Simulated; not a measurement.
Rb3HSe2O8 — 17O NMR of the central transition

Cell: a computed structure from the Materials Project (it need not be an observed phase).

```cif
data_Rb3HSe2O8
_symmetry_space_group_name_H-M 'C2/m'
_symmetry_Int_Tables_number 12
_cell_length_a 10.4939
_cell_length_b 6.2388
_cell_length_c 8.3594
_cell_angle_alpha 90.000
_cell_angle_beta 111.257
_cell_angle_gamma 90.000
loop_
_atom_site_label
_atom_site_type_symbol
_atom_site_symmetry_multiplicity
_atom_site_Wyckoff_symbol
_atom_site_fract_x
_atom_site_fract_y
_atom_site_fract_z
Rb1 Rb 2 a 0.0000 0.0000 0.0000
Rb2 Rb 4 i 0.7999 0.0000 0.3920
H H 2 b 0.5000 0.0000 0.0000
Se Se 4 i 0.5772 0.0000 0.7650
O7 O 4 i 0.2758 0.0000 0.2671
O8 O 8 j 0.5137 0.7781 0.3087
O13 O 4 i 0.6124 0.0000 0.9851
```

One atom of each set is listed; the run and its k-mesh use a cell of 14 atoms with edges of 6.10, 6.10, 8.36 Å.

All values are calculated (DFT, r2SCAN, plane waves and PAW, scalar-relativistic, 500 eV cutoff, Γ-centred 5×5×3 k-points, Fermi–Dirac smearing 0.02 eV), not measured.

17O has I = 5/2 and Q = -25.58 mb (Pyykkö 2018); at 28.2 T its Larmor frequency is ν₀ = 162.8 MHz. Only the quadrupole interaction is simulated: positions count from each site's isotropic chemical shift, and J coupling is left out, as are shift anisotropy and dipolar coupling, which fast spinning averages.

Question: What does the 17O spectrum (fast magic-angle spinning) show for each site?

Answer: 

```json
{"site": "O7", "first shell": "1 Se at 1.66 Å; also 4 Rb at 2.95–3.27 Å", "C_Q (MHz)": "-11.5", "η": "0.04", "P_Q (MHz)": "11.5", "δ_QIS (ppm)": "-29.9", "breadth (kHz)": "10.6"}
{"site": "O8", "first shell": "1 Se at 1.67 Å; also 4 Rb at 3.07–3.15 Å", "C_Q (MHz)": "-11.4", "η": "0.04", "P_Q (MHz)": "11.4", "δ_QIS (ppm)": "-29.2", "breadth (kHz)": "10.3"}
{"site": "O13", "first shell": "1 H at 1.23 Å, 1 Se at 1.74 Å, angle 105°; also 1 Rb at 3.25 Å", "C_Q (MHz)": "-9.94", "η": "0.54", "P_Q (MHz)": "10.4", "δ_QIS (ppm)": "-24.5", "breadth (kHz)": "9.27"}
```

δ_QIS = −(ν_Q²/30ν₀²)[I(I+1) − 3/4](1 + η²/3) × 10⁶ ppm with ν_Q = 3|C_Q|/[2I(2I−1)]; it falls as 1/B₀² in ppm, and the breadth as 1/B₀ in kHz.

At O7 and O8 V_zz points along its bond to Se (within 2°) in each case. At O13 V_zz points along the longer of its two bonds, to Se (within 9°).

The largest force is 1.0 eV/Å, so the atoms aren't at the calculated equilibrium and relaxing them would move these values.

Timing: a run of the calculation behind this (14 atoms in its input) needed 43 s (wall time) on one thread of Intel Xeon Platinum 8488C (Sapphire Rapids). Launch command: `dft run input.yaml --threads 1 --pin off --max-ram 2560MiB --backend cpu --events-out ev --progress --plain --runs-dir out`. The host was shared, so the time is rough. The program was a development build.
